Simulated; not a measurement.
Energy against total moment in FeN

FeN is taken in the coordinates of a database entry, unrelaxed (space group P6_3/mmc), 4 atoms in the cell. Forces or pressure are large there, so the entry is far from the computed equilibrium and may be faulty or of a sample under other conditions. Source: COD entry 1524693; it may be a high-temperature, high-pressure or metastable form.

```xyz
4
Lattice="2.7570 0.0000 0.0000 -1.3785 2.3876 0.0000 0.0000 0.0000 4.4280" Properties=species:S:1:pos:R:3 pbc="T T T"
N     0.0000    1.5918    1.1070
N     1.3785    0.7959    3.3210
Fe    0.0000    0.0000    0.0000
Fe    0.0000    0.0000    2.2140
```

Numbers behind element symbols give the atom's place in this list.

Computed with DFT, r2SCAN, PAW, plane waves, scalar-relativistic in a development build ahead of 0.2.0.

```
Plane-wave cutoff : 500 eV
k-point mesh      : 8×8×5 (Γ-centred)
Occupations       : Fermi–Dirac smearing, 0.1 eV
Valence electrons : 42
```

Site moments are integrals over atomic spheres and don't add up to the total.

r2SCAN tends to overstate moments and magnetic energies in itinerant metals.

For a metal this mesh leaves errors of several meV/atom.

Each run fixes N↑ − N↓ and starts with that moment spread in parallel over the Fe atoms; no search for lower states follows. Energies are free energies per cell above the lowest run, the runs with a free moment included. A row is the solution that its start led to, not a proven minimum at that M. The run at M = 0 starts without moments and gives the spin-unpolarised solution; a state with cancelling moments wasn't tried, and may lie lower.

The run at M = 2.40 μB took 5.6 s on 2 threads of Arm Neoverse V2, on a shared host, peak memory 0.41 GiB.

```json
{"fixed M (μB/cell)": "0.00", "F − F(lowest) (meV/cell)": "173", "moments of Fe3 Fe4 (μB)": "0.00 0.00"}
{"fixed M (μB/cell)": "0.60", "F − F(lowest) (meV/cell)": "151", "moments of Fe3 Fe4 (μB)": "0.24 0.24"}
{"fixed M (μB/cell)": "1.20", "F − F(lowest) (meV/cell)": "?", "moments of Fe3 Fe4 (μB)": "?"}
{"fixed M (μB/cell)": "1.80", "F − F(lowest) (meV/cell)": "14", "moments of Fe3 Fe4 (μB)": "0.78 0.78"}
{"fixed M (μB/cell)": "2.40", "F − F(lowest) (meV/cell)": "?", "moments of Fe3 Fe4 (μB)": "?"}
{"fixed M (μB/cell)": "3.00", "F − F(lowest) (meV/cell)": "17", "moments of Fe3 Fe4 (μB)": "1.37 1.37"}
{"fixed M (μB/cell)": "3.60", "F − F(lowest) (meV/cell)": "63", "moments of Fe3 Fe4 (μB)": "1.64 1.64"}
{"fixed M (μB/cell)": "4.20", "F − F(lowest) (meV/cell)": "199", "moments of Fe3 Fe4 (μB)": "1.89 1.89"}
{"fixed M (μB/cell)": "4.80", "F − F(lowest) (meV/cell)": "408", "moments of Fe3 Fe4 (μB)": "2.13 2.13"}
```

(1) Fill in the row for M = 1.20 μB.

(2) Fill in the row for M = 2.40 μB.

(3) Where do runs with a free total moment end?

Results:

(1) 88 meV; moments Fe3 0.50, Fe4 0.50 μB.

(2) 1 meV; moments Fe3 1.08, Fe4 1.08 μB.

(3) “parallel moments, free total moment [Fe3 4.00, Fe4 4.00 μB]” ends at 2.22 μB, 0 meV; “parallel moments scaled by 0.1, free total moment [Fe3 0.40, Fe4 0.40 μB]” ends at 2.22 μB, 0 meV. No free run was started from opposed moments.
